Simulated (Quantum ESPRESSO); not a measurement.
A run of Quantum ESPRESSO 7.5:

Contents of pw.in:

```
&CONTROL
  calculation = 'scf'
  prefix = 'pwscf'
  outdir = './tmp'
  pseudo_dir = './pseudo'
  tprnfor = .true.
  tstress = .true.
  disk_io = 'low'
/
&SYSTEM
  ibrav = 0
  nat = 2
  ntyp = 2
  ecutwfc = 45
  ecutrho = 360
  nbnd = 23
  occupations = 'smearing'
  smearing = 'fd'
  degauss = 0.00367493
  nspin = 2
  starting_magnetization(1) = 0
  starting_magnetization(2) = 0.2667
/
&ELECTRONS
  conv_thr = 4d-10
  electron_maxstep = 120
  mixing_beta = 0.3
/
ATOMIC_SPECIES
Au   196.9666 au_pbesol_v1.uspp.F.UPF
Mn    54.9380 mn_pbesol_v1.5.uspp.F.UPF
CELL_PARAMETERS angstrom
   3.2077580700    0.0000000000    0.0000000000
   0.0000000000    3.2077580700    0.0000000000
   0.0000000000    0.0000000000    3.2077580700
ATOMIC_POSITIONS crystal
Au     0.0000000000    0.0000000000    0.0000000000
Mn     0.5000000000    0.5000000000    0.5000000000
K_POINTS automatic
8 8 8 0 0 0
```

File pp_density.in:

```
&INPUTPP
  prefix = 'pwscf'
  outdir = './tmp'
  filplot = 'density.dat'
  plot_num = 0
/
&PLOT
  nfile = 1
  filepp(1) = 'density.dat'
  iflag = 3
  output_format = 6
  fileout = 'density.cube'
/
```

pp_potential.in

```
&INPUTPP
  prefix = 'pwscf'
  outdir = './tmp'
  filplot = 'potential.dat'
  plot_num = 11
/
&PLOT
  nfile = 1
  filepp(1) = 'potential.dat'
  iflag = 3
  output_format = 6
  fileout = 'potential.cube'
/
```

Contents of pp_spin.in:

```
&INPUTPP
  prefix = 'pwscf'
  outdir = './tmp'
  filplot = 'spin.dat'
  plot_num = 6
/
&PLOT
  nfile = 1
  filepp(1) = 'spin.dat'
  iflag = 3
  output_format = 6
  fileout = 'spin.cube'
/
```

Potentials or basis: GBRV 1.5 PBEsol.

The run is started by

```bash
$ OMP_NUM_THREADS=1 mpirun -n 2 pw.x -nk 2 -in pw.in > pw.out
$ OMP_NUM_THREADS=1 mpirun -n 1 pp.x -in pp_density.in > pp_density.out
$ OMP_NUM_THREADS=1 mpirun -n 1 pp.x -in pp_potential.in > pp_potential.out
$ OMP_NUM_THREADS=1 mpirun -n 1 pp.x -in pp_spin.in > pp_spin.out
```

Hardware: 2 MPI ranks on AMD EPYC 9R45 96-Core Processor (Zen 5), with other jobs on the host.

Task: Estimate the wall time of this run.

Result: Run time: 14 s on 2 MPI ranks on AMD EPYC 9R45 96-Core Processor (Zen 5), with other jobs on the host, peak memory 0.32 GiB a rank. Counts: scf iterations 12, k pools 2, bands 23, k points 35, g dense 25677.
